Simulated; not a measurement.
Wires are cut from relaxed bulk TaRu (Pm-3m, 15.98 Å³/atom, gap on the mesh 0.00 eV); atoms and period are relaxed, and energies count from that bulk.

Method: DFT PBE, scalar-relativistic, plane waves, PAW.

Cutoff 420 eV; k points 1×1×17 on the computed 8-atom cell (Γ-centred); Gaussian smearing, width 0.05 eV; no spin polarisation.

Start ([001] wire, 8 host atoms a period):

```
CELL_PARAMETERS angstrom
13.80000 0.00000 0.00000
0.00000 14.10000 0.00000
0.00000 0.00000 3.17367
ATOMIC_POSITIONS crystal
Ta 0.32752 0.33119 0.50000
Ta 0.32752 0.55627 0.50000
Ta 0.55749 0.33119 0.50000
Ta 0.55749 0.55627 0.50000
Ru 0.44251 0.44373 0.00000
Ru 0.44251 0.66881 0.00000
Ru 0.67248 0.44373 0.00000
Ru 0.67248 0.66881 0.00000
```

Give the relaxed structure and its energy.

The free energy falls by 375 meV/atom.

| Item | Value |
| --- | --- |
| excess energy (eV per host atom) | 1.617 |
| line energy (eV/Å) | 4.240 |
| period (Å) | 3.051 |
| gap on the mesh (eV) | 0 |

Relaxed structure:
```xyz
8
Lattice="13.8000 0.0000 0.0000 0.0000 14.1000 0.0000 0.0000 0.0000 3.0505" Properties=species:S:1:pos:R:3 pbc="T T T"
Ta    4.7274    4.8784    1.5253
Ta    4.6015    7.7659    1.5253
Ta    7.6162    4.7520    1.5253
Ta    7.8962    8.0461    1.5253
Ru    6.2095    6.3593    0.0000
Ru    5.9337    9.1821    0.0000
Ru    9.0326    6.0836    0.0000
Ru    9.1829    9.3325    0.0000
```

Spin-orbit coupling is left out, which matters for the bands of heavy elements.

Each run keeps its start's symmetry and one magnetic start, so lower states can exist.

Time: 110 s on 4 threads of Intel(R) Xeon(R) Platinum 8259CL CPU @ 2.50GHz (Skylake/Cascade Lake), on a shared host, peak memory 1.4 GiB.